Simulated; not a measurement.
# AgCl: stiffness from a series of strains

```yaml
crystal:
  lattice:
    - [3.43397, 0.00000, 0.00000]
    - [0.00000, 3.43397, 0.00000]
    - [0.00000, 0.00000, 3.43397]
  atoms:
    - { symbol: Ag, position: [0.00000, 0.00000, 0.00000] }
    - { symbol: Cl, position: [0.50000, 0.50000, 0.50000] }
```

Atom numbers follow the list: Ag1, Cl2.

Structure from Materials Project entry mp-726265 (possibly hypothetical), not relaxed further.

All numbers below come from DFT, PBEsol, all-electron LAPW, scalar-relativistic.

Sampling and basis: a Γ-centred 9×9×9 k mesh, Fermi–Dirac smearing of 0.01 eV, basis error target 1 meV/atom, no spin polarisation.

The strain is applied along the Cartesian axes of the cell as listed (the other components stay zero). Fractional coordinates are held (clamped ions).

σ is the change of stress from the unstrained cell, whose pressure is -4.59 GPa (positive in compression); in σ tension is positive, so slopes are stress–strain coefficients at that pressure.

Only quantities that a quadratic follows smoothly over the whole series are listed; rougher ones are left out.

| εzz | σzz (GPa) | σxx (GPa) |
| --- | --- | --- |
| -0.0300 | -2.31 | -0.77 |
| -0.0200 | -1.48 | -0.49 |
| -0.0100 | -0.71 | -0.24 |
| 0.0000 | 0.00 | 0.00 |
| 0.0200 | 1.29 | 0.41 |
| 0.0300 | 1.87 | 0.59 |

(1) Fit the series and read off the stiffness at zero strain.

(2) One run, at εzz = 0.0100, is withheld. Predict its row.

Results:

(1) Least-squares fits y = p0 + p1 x + p2 x² to the rows give σzz (GPa): p1 = 69.5, p2 = -250; σxx (GPa): p1 = 22.6, p2 = -98. So C11 = 70 GPa and C12 = 23 GPa, which gives B = (C11 + 2 C12)/3 = 39 GPa.

(2) The fits give 0.68, 0.21; the run gave 0.67, 0.22.

Cost: 7 timed runs behind this (inputs of 2 atoms) took 10 to 13 s of wall time each (median 12 s), on one thread of Arm Neoverse V2. Launch command: `dft run input.yaml --threads 1 --pin off --max-ram 3072MiB --backend cpu --events-out ev --progress --plain --runs-dir out`. The hosts were shared with other jobs. The program was a development build.
